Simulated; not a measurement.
Input and command of a calculation (plane waves; scalar-relativistic PAW potentials unless the input names others):

```yaml
crystal:
  lattice:
    - [0.0, 5.9174021746, 5.9174021746]
    - [5.9174021746, 0.0, 5.9174021746]
    - [5.9174021746, 5.9174021746, 0.0]
  atoms:
    - { symbol: Cs, position: [0.75, 0.75, 0.75] }
    - { symbol: Cs, position: [0.25, 0.25, 0.25] }
    - { symbol: In, position: [0.5, 0.5, 0.5] }
    - { symbol: Sb, position: [0.0, 0.0, 0.0] }
    - { symbol: Br, position: [0.7773423504, 0.256456265, 0.2226576496] }
    - { symbol: Br, position: [0.256456265, 0.2226576496, 0.743543735] }
    - { symbol: Br, position: [0.2226576496, 0.743543735, 0.7773423504] }
    - { symbol: Br, position: [0.2395569573, 0.7604430427, 0.2395569573] }
    - { symbol: Br, position: [0.7604430427, 0.2395569573, 0.7604430427] }
    - { symbol: Br, position: [0.743543735, 0.7773423504, 0.256456265] }
basis:
  ecutwfc: 420
  xc_grid: 2
kpoints:
  mp_grid: { grid: [6, 6, 6], shift: [0.5, 0.5, 0.5] }
hamiltonian:
  xc: pbe
scf:
  occupations: { method: gaussian, width: 0.05 }
output:
  forces: true
  eigenvalues: true
  stress: true
```

```bash
dft run input.yaml --threads 2 --pin off --max-ram 5120MiB --backend cpu --events-out ev --progress --plain --runs-dir out
```

Abridged log:
```
Warning: crystal.symmetry: narrowed to the stabiliser of the k-point mesh — unitary ops 8 → 2; excluded 6 operations that carry a point of the 6×6×6 mesh (shift [0.5, 0.5, 0.5]) off the mesh (the run samples exactly the mesh kpoints.mp_grid names, as under crystal.symmetry.detect: false, and its converged state has the mesh's symmetry, not the crystal's; ε∞, the Born charges and the force constants of a linear response (`dielectric:` by the response, `phonons.method: dfpt`) are averaged over those of the crystal's operations that the state keeps within a tolerance, where `mesh_tensors`, `unave ...
Basis set: ecut = 420 eV, 7991 PW (Γ), exchange–correlation on 120×120×120 points (8 copies of the dense FFT grid, shifted against one another)
Bands: 54, of which v1, the nominal top of the filled ones, is band 44 counted from 1 (43 counted from 0)
Symmetry: 2 space group operations
k-points: 108 of 216
SCF iter   1: F=—  HF=-40134.654110 eV  |F-HF|=—  |Δ(HF+E_count)|=         —  Δρ=1.05e-3  dr2=1.33e-2  ethr=1.77e-3  ⟨swp⟩=11.3  Hψ=30763  notcnv=0  defer=99
SCF iter   2: F=—  HF=-40134.651901 eV  |F-HF|=—  |Δ(HF+E_count)|=   2.21e-3  Δρ=3.76e-4  dr2=2.18e-3  ethr=1.51e-5  ⟨swp⟩=2.4  Hψ=11272  notcnv=0  defer=328
SCF iter   3: F=—  HF=-40134.651608 eV  |F-HF|=—  |Δ(HF+E_count)|=   2.93e-4  Δρ=2.06e-4  dr2=4.40e-4  ethr=2.47e-6  ⟨swp⟩=2.0  Hψ=9104  notcnv=0  defer=75
automatic band count: iteration 3 solves 51 bands in place of 54: the levels show a gap, and the empty bands left out lie too high to hold charge; the band table lists the bands solved (type scf.n_extra_bands for more)
SCF iter   4: F=—  HF=-40134.651597 eV  |F-HF|=—  |Δ(HF+E_count)|=   1.10e-5  Δρ=4.81e-5  dr2=2.97e-5  ethr=5.00e-7  ⟨swp⟩=2.0  Hψ=8484  notcnv=0  defer=75
SCF iter   5: F=—  HF=-40134.651821 eV  |F-HF|=—  |Δ(HF+E_count)|=   2.24e-4  Δρ=1.75e-5  dr2=2.76e-6  ethr=3.37e-8  ⟨swp⟩=2.1  Hψ=9123  notcnv=0  defer=75
SCF iter   6: F=—  HF=-40134.651822 eV  |F-HF|=—  |Δ(HF+E_count)|=   6.34e-7  Δρ=5.12e-6  dr2=1.46e-7  ethr=3.14e-9  ⟨swp⟩=2.0  Hψ=8921  notcnv=0  defer=81
SCF iter   7: F=-40134.651822 eV  HF=-40134.651822 eV  |F-HF|=5.92e-9  |Δ(HF+E_count)|=   1.95e-8  Δρ=1.40e-6  dr2=1.12e-8  ethr=1.14e-10  ⟨swp⟩=13.0  Hψ=28375  notcnv=0
SCF 1 converged in 7 iterations: F = -40134.651822 eV  dr2 = 1.12e-8
SCF converged after 7 iterations
Free energy (F): -40134.651822 eV
Harris-Foulkes:  -40134.651822 eV  (|F-HF|=5.92e-9)
Internal energy: -40134.651822 eV  (E = F + TS)
E sigma→0 (E₀):  -40134.651822 eV
Fermi energy:    4.241613 eV
--- Forces (eV/Å), atoms counted from 1 ---
  atom   1  Cs    -0.00002017    -0.00002470    -0.00002892
  atom   2  Cs     0.00002017     0.00002470     0.00002892
  atom   3  In     0.00000000     0.00000000     0.00000000
  atom   4  Sb     0.00000000     0.00000000     0.00000000
  atom   5  Br    -0.02548170    -0.00023010     0.01504736
  atom   6  Br    -0.01550018    -0.00025112    -0.02524713
  atom   7  Br     0.02548170     0.00023010    -0.01504736
  atom   8  Br    -0.00026916    -0.00328804    -0.00020946
  atom   9  Br     0.00026916     0.00328804     0.00020946
  atom  10  Br     0.01550018     0.00025112     0.02524713
--- Stress (GPa, compression-positive) ---
       -0.075276      -0.000303      -0.000368
       -0.000303       0.005424      -0.000379
       -0.000368      -0.000379      -0.075281
  P = ⅓ Tr σ = -0.0484 GPa (-0.484 kbar)
```

Apart from outputs and empty bands, the input differs from a reference run on usual settings in kpoints.mp_grid.shift: not typed → [0.5, 0.5, 0.5]; basis.xc_grid: not typed → 2. The reference, at the same geometry (not necessarily relaxed), gave pressure -0.04 GPa, largest force 0.031 eV/Å, gap on the mesh 0.47 eV. This run converged in 7 SCF iterations (reference: 7) with an energy at zero smearing 0.09 meV/atom below the reference's, pressure -0.05 GPa, largest force 0.030 eV/Å, gap on the mesh 0.81 eV.

Time: 67 s on 2 threads of Arm Neoverse V2, on a shared host, peak memory 1.8 GiB.